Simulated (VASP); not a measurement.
# K2S (Fm-3m) in VASP: settings compared

One crystal, K2S, is run at these levels: LDA, PBE+D3, HSE06; tasks: G0W0 quasiparticle levels, phonons, band structure.

Program: VASP 6.6.1. These are calculated values, not measurements. Logs are shortened: lines on timing, memory, paths and dates and some standing lists are left out, and cuts for length are marked.

### Step 1. The crystal as given

The structure is cubic, space group Fm-3m (No. 225). The conventional cell has a = 7.414 Å, b = 7.414 Å, c = 7.414 Å, α = 90.00°, β = 90.00°, γ = 90.00°. Around K (site symmetry -43m) lie 4 S at 3.21 Å. S (site symmetry m-3m) is surrounded by 8 K at 3.21 Å.

The cell is a database's computed one.

### Step 2. G0W0 quasiparticle levels, LDA

File POSCAR:

```
K2S
1.0
    0.0000000000      3.7069394613      3.7069394613
    3.7069394613      0.0000000000      3.7069394613
    3.7069394613      3.7069394613      0.0000000000
K S
2 1
Direct
    0.2500000000      0.2500000000      0.2500000000
    0.7500000000      0.7500000000      0.7500000000
    0.0000000000      0.0000000000      0.0000000000
```

File INCAR.step1:

```
  ALGO = Normal
  EDIFF = 1E-8
  ENCUT = 500
  GGA = CA
  ISMEAR = 0
  KPAR = 4
  LASPH = True
  LCHARG = False
  LREAL = False
  LWAVE = True
  NELM = 60
  PREC = Accurate
  SIGMA = 0.01
```

File INCAR.step2:

```
  ALGO = Exact
  EDIFF = 1E-8
  ENCUT = 500
  GGA = CA
  ISMEAR = 0
  ISTART = 1
  KPAR = 4
  LASPH = True
  LCHARG = False
  LOPTICS = True
  LREAL = False
  LWAVE = True
  NBANDS = 316
  NELM = 1
  PREC = Accurate
  SIGMA = 0.01
```

File INCAR.step3:

```
  ALGO = EVGW0
  EDIFF = 1E-8
  ENCUT = 500
  ENCUTGW = 120
  GGA = CA
  ISMEAR = 0
  ISTART = 1
  KPAR = 4
  LASPH = True
  LCHARG = False
  LREAL = False
  LWAVE = False
  NBANDS = 316
  NBANDSGW = 20
  NELMGW = 1
  NOMEGA = 50
  PREC = Accurate
  PRECFOCK = Fast
  SIGMA = 0.01
```

File KPOINTS:

```
k-points
0
Gamma
  4 4 4
```

Potentials or basis: VASP PAW LDA potentials, release 64 (K_sv_GW, S_GW).

The run is started by

```
> cat potpaw_LDA.64/K_sv_GW/POTCAR potpaw_LDA.64/S_GW/POTCAR > POTCAR
> cp INCAR.step1 INCAR
> mpirun -np 4 vasp_std > vasp.out
> cp INCAR.step2 INCAR
> mpirun -np 4 vasp_std > vasp.out
> cp INCAR.step3 INCAR
> mpirun -np 4 vasp_std > vasp.out
```

OUTCAR:

```text
EDIFF = 1E-8
   ENCUT = 500
   ENCUTGW = 120
   GGA = CA
   ISMEAR = 0
   ISTART = 1
   LASPH = True
   LREAL = False
   NELMGW = 1
   PREC = Accurate
   PRECFOCK = Fast

 ion  position               nearest neighbor table
   1  0.250  0.250  0.250-
   2  0.750  0.750  0.750-
   3  0.000  0.000  0.000-

  LATTYP: Found a face centered cubic cell.
 ALAT       =     7.4138789226

  Lattice vectors:

 A1 = (   0.0000000000,   3.7069394613,   3.7069394613)
 A2 = (   3.7069394613,   0.0000000000,   3.7069394613)
 A3 = (   3.7069394613,   3.7069394613,   0.0000000000)

Analysis of symmetry for initial positions (statically):
=====================================================================
 Subroutine PRICEL returns:
 Original cell was already a primitive cell.

 Routine SETGRP: Setting up the symmetry group for a
 face centered cubic supercell.

 Subroutine GETGRP returns: Found 48 space group operations
 (whereof 48 operations were pure point group operations)
 out of a pool of 48 trial point group operations.

The static configuration has the point symmetry O_h .

Analysis of symmetry for dynamics (positions and initial velocities):
=====================================================================
 Subroutine PRICEL returns:
 Original cell was already a primitive cell.

 Routine SETGRP: Setting up the symmetry group for a
 face centered cubic supercell.

 Subroutine GETGRP returns: Found 48 space group operations
 (whereof 48 operations were pure point group operations)
 out of a pool of 48 trial point group operations.

The dynamic configuration has the point symmetry O_h .

 Subroutine INISYM returns: Found 48 space group operations
 (whereof 48 operations are pure point group operations),
 and found     1 'primitive' translations

----------------------------------------------------------------------------------------

                                     Primitive cell

  volume of cell :     101.8771

  direct lattice vectors                    reciprocal lattice vectors
     0.000000000  3.706939461  3.706939461    -0.134882160  0.134882160  0.134882160
     3.706939461  0.000000000  3.706939461     0.134882160 -0.134882160  0.134882160
     3.706939461  3.706939461  0.000000000     0.134882160  0.134882160 -0.134882160

  length of vectors
     5.242404061  5.242404061  5.242404061     0.233622753  0.233622753  0.233622753

  position of ions in fractional coordinates (direct lattice)
     0.250000000  0.250000000  0.250000000
     0.750000000  0.750000000  0.750000000
     0.000000000  0.000000000  0.000000000

  ion indices of the primitive-cell ions
   primitive index   ion index
                 1           1
                 2           2
                 3           3

----------------------------------------------------------------------------------------

 KPOINTS: k-points

Automatic generation of k-mesh.
 Grid dimensions read from file:
 generate k-points for:    4    4    4

 Generating k-lattice:

  Cartesian coordinates                     Fractional coordinates (reciprocal lattice)
    -0.033720540  0.033720540  0.033720540     0.250000000  0.000000000  0.000000000
     0.033720540 -0.033720540  0.033720540     0.000000000  0.250000000  0.000000000
     0.033720540  0.033720540 -0.033720540     0.000000000  0.000000000  0.250000000

  Length of vectors
     0.058405688  0.058405688  0.058405688

  Shift w.r.t. Gamma in fractional coordinates (k-lattice)
     0.000000000  0.000000000  0.000000000

 Subroutine IBZKPT returns following result:
 ===========================================

 Found      8 irreducible k-points:

 Following reciprocal coordinates:
            Coordinates               Weight
  0.000000  0.000000  0.000000      1.000000
  0.250000  0.000000  0.000000      8.000000
  0.500000  0.000000  0.000000      4.000000
  0.250000  0.250000  0.000000      6.000000
  0.500000  0.250000  0.000000     24.000000
 -0.250000  0.250000  0.000000     12.000000
  0.500000  0.500000  0.000000      3.000000
 -0.250000  0.500000  0.250000      6.000000
   k-points           NKPTS =      8   k-points in BZ     NKDIM =     64   number of bands    NBANDS=    316
   number of dos      NEDOS =    301   number of ions     NIONS =      3
   total plane-waves  NPLWV =  64000
   dimension x,y,z NGX =    40 NGY =   40 NGZ =   40
   dimension x,y,z NGXF=    80 NGYF=   80 NGZF=   80
   ions per type =               2   1
   NGX,Y,Z   is equivalent  to a cutoff of  12.68, 12.68, 12.68 a.u.
   NGXF,Y,Z  is equivalent  to a cutoff of  25.37, 25.37, 25.37 a.u.
 SYSTEM =  unknown system
   PREC   = accura    normal or accurate (medium, high low for compatibility)
   ISTART =      1    job   : 0-new  1-cont  2-samecut
   ICHARG =      0    charge: 1-file 2-atom 10-const
   ISPIN  =      1    spin polarized calculation?
   LNONCOLLINEAR =      F non collinear calculations
   LSORBIT =      F    spin-orbit coupling
   LASPH  =      T    aspherical Exc in radial PAW
   ENCUT  =  500.0 eV  36.75 Ry    6.06 a.u.   9.56  9.56  9.56*2*pi/ulx,y,z
   NELM   =     60;   NELMIN=  2; NELMDL=  0     # of ELM steps
   EDIFF  = 0.1E-07   stopping-criterion for ELM
   LREAL  =      F    real-space projection
   EDIFFG = 0.1E-06   stopping-criterion for IOM
   NSW    =      0    number of steps for IOM
   IBRION =     -1    ionic relax: 0-MD 1-quasi-New 2-CG
   NFREE  =      0    steps in history (QN), initial steepest desc. (CG)
   ISIF   =      0    stress and relaxation
   ISYM   =      3    0-nonsym 1-usesym 2-fastsym
   POTIM  = 0.5000    time-step for ionic-motion
   TEBEG  =    0.0;   TEEND  =   0.0 temperature during run
   PSTRESS=    0.0 pullay stress
   NELECT =      24.0000    total number of electrons
   NUPDOWN=      -1.0000    fix difference up-down
   EMIN   =  10.00;   EMAX   =-10.00  energy-range for DOS
   EFERMI =   0.00;   METHOD = LEGACY
   ISMEAR =     0;   SIGMA  =   0.01  broadening in eV -4-tet -1-fermi 0-gaus
   EFERMI_NEDOS =   21; number of points for ismear=-14 and -15
   IALGO  =     38    algorithm
   IMIX   =      4    mixing-type and parameters
     AMIX     =   0.40;   BMIX     =  1.00
     AMIX_MAG =   1.60;   BMIX_MAG =  1.00
  volume/ion in A,a.u.               =      33.96       229.17
  Fermi-wavevector in a.u.,A,eV,Ry     =   1.011082  1.910668 13.909059  1.022287
  Thomas-Fermi vector in A             =   2.144110
   LORBIT       =      0    0 simple, 1 ext, 2 COOP (PROOUT), +10 PAW based schemes
   GGA     = CA    functional components
   LHFCALC =     T    Hartree Fock is set to
   PRECFOCK=fast      Normal, Fast or Accurate (Low or Medium for compatibility)
   ENCUT4O =  -1.0   cutoff for four orbital integrals eV
   NKREDX  =     1    reduce k-point grid by
   NKREDY  =     1    reduce k-point grid by
   NKREDZ  =     1    reduce k-point grid by
   AEXX    =    1.0000 exact exchange contribution
   HFSCREEN=    0.0000 screening length (either q_TF or 0.3 A-1)
   HFSCREENC=   0.0000 screening length for correlation (either q_TF or 0.3 A-1)
   ENCUTFOCK=  -1.0 apply spherical cutoff to Coloumb kernel
   IVDW    =     0    specifies the selected vdW correction
   LEPSILON=     F    determine dielectric tensor
   LRPA    =     F    only Hartree local field effects (RPA)
   LRPAFORCE           =     F    calculate RPA forces
   ENCUTGW             = 120.0    cutoff for response function in eV
   ENCUTGWSOFT         =  96.0    soft cutoff for Coulomb kernel in GW response function in eV
   ENCUTLF             =  -1.0    cutoff for local field effects
   NELMGW              =     1    number of iterations in solving QP/BSE equation
   NELMHF              =     1    number of iterations in the inner HF iteration
   NKREDLFX            =     1    NKREDLFY  =   1   NKREDLFZ  =   1
 non-spin polarized calculation
 Gauss-broadening in eV      SIGMA  =   0.01
  energy-cutoff  :      500.00
  volume of cell :      101.88
 maximum number of plane-waves:      2637
 NGX is ok and might be reduce to    40
  NGX = 24; NGY = 24; NGZ = 24
   NGX = 19   NGY = 19   NGZ = 19
 maximum number of plane-waves:       308
 NGX is ok and might be reduce to    24

 QP shifts <psi_nk| G(iteration)W_0 |psi_nk>: iteration 1
 for sc-GW calculations column KS-energies equals QP-energies in previous step
 and V_xc(KS)=  KS-energies - (<T + V_ion + V_H > + <T+V_H+V_ion>^1  + <V_x>^1)

 k-point   1 :       0.0000    0.0000    0.0000
  band No.  KS-energies  QP-energies   sigma(KS)   V_xc(KS)     V^pw_x(r,r')   Z            occupation Imag(sigma)

      1     -27.8646     -29.5128     -20.9274     -18.1789     -30.6167       0.5997       2.0000       0.8828
      2     -27.7769     -29.4698     -21.0448     -18.2843     -30.7110       0.6132       2.0000       0.8740
      3     -11.6999     -14.1335     -20.8106     -17.5273     -24.3350       0.7412       2.0000       0.2106
      4     -11.6999     -14.1335     -20.8106     -17.5273     -24.3350       0.7412       2.0000       0.2106
      5     -11.6999     -14.1335     -20.8106     -17.5273     -24.3350       0.7412       2.0000       0.2106
      6     -11.4495     -13.9101     -21.1516     -17.8712     -24.6518       0.7501       2.0000       0.2114
[... 12 lines left out ...]
     19       9.0882      10.2383      -7.8577      -9.3395      -4.1935       0.7762       0.0000      -0.2224
     20       9.0882      10.2383      -7.8577      -9.3395      -4.1935       0.7762       0.0000      -0.2224

 k-point   2 :       0.2500    0.0000    0.0000
  band No.  KS-energies  QP-energies   sigma(KS)   V_xc(KS)     V^pw_x(r,r')   Z            occupation Imag(sigma)

      1     -27.8512     -29.5046     -20.9439     -18.1953     -30.6312       0.6015       2.0000       0.8814
      2     -27.7892     -29.4780     -21.0272     -18.2697     -30.6978       0.6124       2.0000       0.8754
      3     -11.6891     -14.1220     -20.7760     -17.5012     -24.3317       0.7429       2.0000       0.2320
      4     -11.6677     -14.1129     -20.8502     -17.5659     -24.3722       0.7445       2.0000       0.2127
      5     -11.6677     -14.1129     -20.8502     -17.5659     -24.3722       0.7445       2.0000       0.2127
      6     -11.5375     -13.9298     -20.8803     -17.6503     -24.4846       0.7407       2.0000       0.2488
[... 12 lines left out ...]
     19       8.4512      10.1384      -8.2423     -10.4125      -4.5459       0.7775       0.0000      -0.2236
     20       8.7930      10.1586      -7.8531      -9.6171      -4.0880       0.7742       0.0000      -0.2551
[... 102 lines left out ...]
      3     -11.9157     -14.2150     -20.1609     -17.0046     -23.9700       0.7285       2.0000       0.3373
      4     -11.7649     -14.2096     -20.6993     -17.3998     -24.2398       0.7409       2.0000       0.2339
      5     -11.7649     -14.2096     -20.6993     -17.3998     -24.2398       0.7409       2.0000       0.2339
      6     -11.4107     -13.8738     -21.2125     -17.9359     -24.7069       0.7517       2.0000       0.2027
[... 12 lines left out ...]
     19       8.4871       9.9948      -8.2685     -10.1879      -4.5455       0.7855       0.0000      -0.2264
     20       8.8980      10.9074      -8.8426     -11.4110      -5.1235       0.7823       0.0000      -0.1895

 k-point   8 :      -0.2500    0.5000    0.2500
  band No.  KS-energies  QP-energies   sigma(KS)   V_xc(KS)     V^pw_x(r,r')   Z            occupation Imag(sigma)

      1     -27.8192     -29.4892     -20.9847     -18.2344     -30.6660       0.6072       2.0000       0.8782
      2     -27.8192     -29.4892     -20.9847     -18.2344     -30.6660       0.6072       2.0000       0.8782
      3     -11.8889     -14.1880     -20.2113     -17.0566     -24.0219       0.7288       2.0000       0.3356
      4     -11.7936     -14.2389     -20.6369     -17.3376     -24.1796       0.7412       2.0000       0.2368
      5     -11.5918     -14.0426     -20.9426     -17.6544     -24.4600       0.7453       2.0000       0.2193
      6     -11.5918     -14.0426     -20.9426     -17.6544     -24.4600       0.7453       2.0000       0.2193
[... 12 lines left out ...]
     19       8.5646      10.1036      -8.3561     -10.3205      -4.6138       0.7835       0.0000      -0.2254
     20       9.2982      11.3203      -9.1191     -11.7155      -5.3493       0.7788       0.0000      -0.1951
```

Wall time 5.4 min (4 MPI ranks of Intel Xeon Platinum 8488C (Sapphire Rapids), shared host); peak memory 1.5 GiB.

What came out:

```yaml
Band_gap_on_the_k_mesh_mean-field_level: 2.11 eV, indirect (least direct gap 2.31 eV)
Quasiparticle_gap: 3.88 eV
Least_direct_quasiparticle_gap: 4.03 eV
```

Caveat: bands, screening cutoff and mesh are small and nothing is extrapolated, so the quasiparticle values aren't converged. A k mesh can miss the band edges.

(Continued in part 2 of 2.)
